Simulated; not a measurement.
# Property card for VS2

Computed with an electronic-structure code, DFT PBE+D3(BJ), scalar-relativistic, plane waves, PAW.

Settings: cutoff 420 eV, Γ-centred mesh 18×18×8 on the computed 3-atom cell, Gaussian smearing of 0.10 eV; no spin polarisation.

The structure is relaxed at this level of theory with its symmetry kept.

```xyz
3
Lattice="3.1405 0.0000 0.0000 -1.5702 2.7197 0.0000 0.0000 0.0000 5.6055" Properties=species:S:1:pos:R:3 pbc="T T T"
V     0.0000    0.0000    0.0000
S     1.5702    0.9066    4.1390
S     0.0000    1.8132    1.4665
```

```
Space group                                       : P-3m1 (No. 164)
Volume per atom                                   : 15.96 Å³
Kohn–Sham band gap                                : none (metal)
Density of states at the Fermi level              : 2.15 states/eV per cell
Löwdin character within 0.5 eV of the Fermi level : V 3d 72 %, S 3p 24 %
Bader charges (e)                                 : V (1 in the cell) 1.42, S (2 in the cell) -0.71
```

Spin polarisation was left out, and a magnetic state may lie lower.

A ferromagnetic start lost its moments in a first run, so spin was left out; other magnetic orders weren't tried.

Cost: 1 run of about 1 core-minutes, on Arm Neoverse V2 (shared hosts).